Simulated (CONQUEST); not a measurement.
A run of CONQUEST 1.3 is set up as follows.

Contents of Conquest_input:

```
IO.Title InP
IO.Coordinates coords.dat
IO.FractionalAtomicCoords T
IO.Iprint 2
IO.Iprint_init 1
General.NumberOfSpecies 2
General.PseudopotentialType hamann
AtomMove.TypeOfRun static
AtomMove.FullStress T
Grid.GridCutoff 120
DM.SolutionMethod diagon
Diag.MPMesh T
Diag.GammaCentred T
Diag.MPMeshX 7
Diag.MPMeshY 7
Diag.MPMeshZ 5
Diag.kT 0.00183747
minE.SCTolerance 1e-6
Basis.MultisiteSF T
Multisite.LFD T
Multisite.Smear T
SC.MaxIters 100
IO.AtomChargeOutput T
%block ChemicalSpeciesLabel
1 114.820 In
2 30.970 P
%endblock
%block In
Atom.NumberOfSupports 9
Atom.MultisiteRange 8
Atom.LFDRange 8
%endblock
%block P
Atom.NumberOfSupports 4
Atom.MultisiteRange 8
Atom.LFDRange 8
%endblock
```

The input coords.dat:

```
    7.8316918409     0.0000000000     0.0000000000
    0.0000000000     7.8316918409     0.0000000000
    0.0000000000     0.0000000000    11.0756848164
4
  0.4877620000   0.5079800000   0.4996690000 1 T T T
  0.9877620000   0.0079800000   0.9996690000 1 T T T
  0.0158505000   0.5048025000   0.2506695000 2 T T T
  0.5158505000   0.0048025000   0.7506695000 2 T T T
```

Potentials or basis: PseudoDojo NC PBE, DZP, multi-site functions of range 8 bohr, grid cutoff 120 Ha.

Command:

```console
$ Conquest
```

(1) What does it give for the largest force?

(2) Estimate the Mulliken charges.

(3) What does it give for the pressure?

(4) What does it give for the band gap on the k mesh?

Answers

(1) 1.105 eV/Å.

(2) In +0.96; P -0.96 e.

(3) 4.4 GPa.

(4) 0.55 eV.

Caveat: multi-site functions contract the basis, which raises the energy a little and makes forces and stress less exact; spin-orbit coupling is left out, which moves the levels of the heavy elements; an odd mesh through Γ misses points on the zone boundary, where band edges often lie; the basis of atomic orbitals isn't converged, which shifts pressures, moduli and gaps.

The PBE single point behind this took 71 s (wall time) on one thread of AMD EPYC 9R14 (Zen 4). The host was shared, so the time is rough.
